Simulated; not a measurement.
# YGa₂ under strain

All numbers below come from an electronic-structure code, DFT PBEsol, scalar-relativistic, plane waves, PAW. (420 eV cutoff, 12×12×10 k-mesh, Gaussian smearing of 0.10 eV, no spin polarisation)

The relaxed crystal:

```
CELL_PARAMETERS angstrom
4.16563 0.00000 0.00000
-2.08281 3.60754 0.00000
0.00000 0.00000 4.03159
ATOMIC_POSITIONS crystal
Y 0.00000 0.00000 0.00000
Ga 0.33333 0.66667 0.50000
Ga 0.66667 0.33333 0.50000
```

Deformation: biaxial strain in the a-b plane, with the length and tilt of c and the atoms relaxed, all within the symmetry that the strain leaves. Energies are extrapolated to zero smearing. Stress is positive in compression, on the Cartesian axes of the cell above. 

```csv
strain (%),ΔE (meV/atom),a (Å),b (Å),c (Å),σxx (GPa),σyy (GPa),σzz (GPa)
-4.5,64.6,3.978,3.978,4.149,12.77,12.77,0.00
-3.0,26.6,4.041,4.041,4.114,7.76,7.76,0.00
-1.5,6.0,4.103,4.103,4.079,3.45,3.45,0.00
+0.0,0.0,4.166,4.166,4.032,-0.04,-0.04,0.00
+1.5,5.2,4.228,4.228,3.943,-2.18,-2.18,-0.03
+3.0,12.5,4.291,4.291,3.785,-2.44,-2.44,-0.02
+4.5,20.0,4.353,4.353,3.604,-1.65,-1.65,0.01
```

Wall times with 3 atoms in the input, where recorded: PBEsol single point, 9.9 s; PBEsol cell relaxation (6 runs), 57 to 93 s each. They ran on one thread (processor not recorded). This isn't a like-for-like benchmark. The program was a development build.
